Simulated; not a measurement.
**The polar optical mode of CsH at 13 GPa, worked through**

These are results of DFT PBE, scalar-relativistic, plane waves, PAW, not measurements. Settings: 420 eV plane-wave cutoff, Γ-centred 6×6×6 mesh, fixed occupations. No spin polarisation. Phonons by linear response, acoustic sum rule imposed.

The cell, relaxed at 13 GPa:
```yaml
crystal:
  lattice:
    - [3.35066, 0.00000, 0.00000]
    - [0.00000, 3.35066, 0.00000]
    - [0.00000, 0.00000, 3.35066]
  atoms:
    - { symbol: Cs, position: [0.00000, 0.00000, 0.00000] }
    - { symbol: H, position: [0.50000, 0.50000, 0.50000] }
```

Spin–orbit coupling is left out, which matters for heavy elements. Other phases may be more stable at this pressure. The run warned that the force constants aren't converged on this k mesh, so the frequencies and all that is formed from them are rough.

Linear response gives ν_TO = 655.3 cm⁻¹, Born charges ±1.193 e (positive on Cs) and ε∞ = 4.773. The primitive cell holds 37.618 Å³, and the masses are 132.905 and 1.008 amu.

Problem. Find ν_LO and the static dielectric constant.

Solution. The long-wave field adds a restoring force: ω_LO² − ω_TO² = Z*²e²/(ε_vac ε∞ μV). In these units ν_LO² − ν_TO² = 4.92064×10⁷ Z*²/(μ V ε∞) cm⁻², with μ = m₁m₂/(m₁ + m₂) = 1.000 amu: 390101 cm⁻². So ν_LO = √(655.3² + 390101) = 905.2 cm⁻¹, and the run gives 905.2. Lyddane–Sachs–Teller then gives ε0 = ε∞ (ν_LO/ν_TO)² = 9.11, against 9.11 in the run (it forms both from the same three quantities, so the match checks the arithmetic only). Between ν_TO and ν_LO the dielectric function is negative and an undamped crystal reflects fully: a reststrahlen band from 11.0 to 15.3 μm.

Problem. What do the Clausius–Mossotti polarisability and the Szigeti charge come to?

Solution. With the Lorentz local field, α = (3V/4π)(ε∞ − 1)/(ε∞ + 2) = 5.00 Å³ for the pair, and e_S = 3Z*/(ε∞ + 2) = 0.53 e. The Born charge includes the electrons' response to the dipole's own local field, and e_S takes that enhancement out. The Lorentz field assumes point-like polarisable ions, a poor picture once ε∞ is this large, since the electron clouds then overlap or are shared, so both numbers are formal here.

Problem. How strongly does a slow electron couple to the LO mode?

Solution. For one isotropic parabolic band, Fröhlich's constant is α_F = (1/ε∞ − 1/ε0) √(m* Ry/ħω_LO), with Ry = 13.606 eV, ħω_LO = 112.2 meV and m* in free-electron masses: α_F = 0.0997 × 11.01 × √m* = 1.10 √m*. The band mass isn't part of this run; for m* = 0.1, 0.3 and 1 it gives 0.35, 0.60, 1.10. In weak coupling the polaron lies α_F ħω_LO below the band edge (68 meV at m* = 0.3) with a mass m*(1 + α_F/6); past α_F of about 5 or 6 that expansion fails. A semilocal functional's ε∞ tends to be too large, which taken alone lowers α_F.

This CsCl-type form isn't the usual stable structure of the compound at low pressure.

Cost: the PBE phonon run behind this needed 11 s on one thread (processor not recorded). The program was a development build.
